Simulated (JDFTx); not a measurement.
The system is CaC2.

```
Ca C
1.0
    -1.93430    1.93430    3.20211
     1.93430   -1.93430    3.20211
     1.93430    1.93430   -3.20211
Ca C
1 2
Direct
  0.00000 0.00000 0.00000
  0.40211 0.40211 0.00000
  0.59789 0.59789 0.00000
```

The cell comes from a database or a generator and needn't be the stable form of this composition.

- Program: JDFTx 1.7.0 (patched build)
- Task: relaxation of cell and atoms
- Functional: LDA
- Potentials or basis: PseudoDojo-SR-LDA-0.4.1-standard with smoothed tails
- Cutoff: 1116 eV
- Density cutoff: 8925 eV
- k mesh: 8 × 8 × 8
- Occupations: fermi-dirac, width 0.05 eV
- Spin: no spin polarisation

At the start: pressure -4.3 GPa; volume 15.97 Å³/atom.

Question: How do energy, volume and symmetry change on relaxing?

Answer: Over 19 steps the energy falls by 18.0 meV/atom and the volume is 14.79 Å³/atom (-7.4 %); space group I4/mmm (No. 139, to 0.05 Å).

Step by step:
```
step  energy change (eV)  largest force (eV/Å)  pressure (GPa)  volume (Å³)
   1              0.0000                0.2728           -4.27        47.92
   2             -0.0045                0.0698           -4.53        47.78
   3             -0.0067                0.0658           -4.27        47.70
   4             -0.0207                0.2837           -3.30        47.13
   5             -0.0354                0.4896           -2.00        46.34
   6             -0.0477                0.7271            0.81        44.68
   7             -0.0473                0.7787            0.94        44.64
   8             -0.0493                0.5841           -0.89        44.66
   9             -0.0514                0.0716           -0.21        44.65
  10             -0.0516                0.0171           -0.14        44.65
  11             -0.0521                0.0010           -0.15        44.64
  12             -0.0530                0.1810           -0.44        44.60
  13             -0.0537                0.1753           -0.54        44.50
  14             -0.0541                0.0292           -0.10        44.39
  15             -0.0541                0.0500           -0.04        44.39
  16             -0.0541                0.0598           -0.01        44.39
  17             -0.0541                0.0610           -0.01        44.38
  18             -0.0541                0.0400           -0.14        44.38
  19             -0.0541                0.0012           -0.09        44.38
```

Final structure:
```
Ca C
1.0
    -1.87998    1.87998    3.13944
     1.87998   -1.87998    3.13944
     1.87998    1.87998   -3.13944
Ca C
1 2
Cartesian
  0.0000 0.0000 0.0000
  0.0000 0.0000 2.5126
  0.0000 0.0000 3.7663
```

Caveat: the plane waves are those of the starting cell, so after so large a change of volume the result is rough.

The LDA cell relaxation behind this (3 atoms in its input) needed 30 min on 2 threads of Arm Neoverse V2. Command: `jdftx -c 2 -i CaC2.in -o CaC2.out`. The host was shared with other jobs, which can slow a run.
